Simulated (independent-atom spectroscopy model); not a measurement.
Neutron scattering length density of HPbIO

Material: HPbIO, density 6.76 g/cm³ (from a cell in the Crystallography Open Database). Computed from tabulated neutron scattering lengths and cross sections; absorption goes as the wavelength, and magnetic scattering is left out.

Wavelength 1.798 Å, hydrogen as deuterium at the same cell volume (the density given is that of the natural compound).

- Scattering length density: 3.15 × 10⁻⁶ Å⁻²
- Critical q: 0.0126 Å⁻¹
- Absorption coefficient: 0.0733 cm⁻¹
- Incoherent coefficient: 0.0274 cm⁻¹
- N × coherent cross section (no crystal structure): 0.283 cm⁻¹
- 1/e length, absorption and incoherent: 99.3 mm
- X-ray scattering length density at Cu Kα (rₑNΣf₁, Henke): 45.8 × 10⁻⁶ Å⁻²
